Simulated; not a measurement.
SrNi2As2 under changes of volume

One of the cells (18.236 Å³/atom); the others are scaled copies at fixed shape and fractional positions:

```
Sr As Ni
1.0
    -2.03663    2.03663    5.49560
     2.03663   -2.03663    5.49560
     2.03663    2.03663   -5.49560
Sr As Ni
1 2 2
Direct
  0.00000 0.00000 0.00000
  0.35473 0.35473 0.00000
  0.64527 0.64527 0.00000
  0.25000 0.75000 0.50000
  0.75000 0.25000 0.50000
```

The cell is a database's computed one.

* Program: an electronic-structure code
* Functional: PBEsol
* Potentials or basis: built-in PAW
* Cutoff: 420 eV (not typed: the program's choice for these potentials)
* k mesh: 9 × 9 × 9
* Occupations: fermi-dirac, width 0.05 eV
* Spin: collinear spin, ferromagnetic start
* Starting moments: [0.0, 0.0, 0.0, 1.0, 1.0] μB

| volume (Å³/atom) | energy over the lowest point (meV/atom) | pressure (GPa) | largest force (eV/Å) |
| --- | --- | --- | --- |
| 17.142 | 8.78 | 4.3 | 0.656 |
| 17.507 | 1.77 | 1.9 | 0.450 |
| 17.871 | 0.00 | -0.3 | 0.262 |
| 18.236 | 2.92 | -2.2 | 0.091 |
| 18.601 | 10.03 | -3.9 | 0.066 |
| 18.965 | ? | ? | ? |
| 19.330 | 35.03 | -6.9 | 0.341 |

Task: What does the run at 18.965 Å³/atom give?

Result: Energy over the lowest point 20.87 meV/atom; pressure -5.5 GPa; largest force 0.210 eV/Å.

Worked out: A Birch-Murnaghan fit of order 3 (a polynomial in V^(-2/3)) to the other rows has its minimum at 17.82 Å³/atom with B0 = V·E''(V) = 102 GPa and B' = 4.5 at fixed shape and positions, which overstates the stiffness. It gives 20.84 meV/atom at 18.965 Å³/atom, against the run's 20.87, and -dE/dV = -5.5 GPa, against -5.5.

Energies are extrapolated to zero smearing.

Caveats: the PAW data sets come from PBE, with cores solved anew for the run's functional, which leaves a small shift of forces and pressure; the starting moments weren't kept.

Timing: 7 timed runs behind this (PBEsol single point; inputs of 5 atoms) needed 35 to 44 s of wall time each (median 39 s), on 2 threads of Arm Neoverse V1. Launch command: `dft run input.yaml --threads 2 --pin off --max-ram 5632MiB --backend cpu --events-out ev --progress --plain --runs-dir out`. The hosts were shared, and the program was a development build.
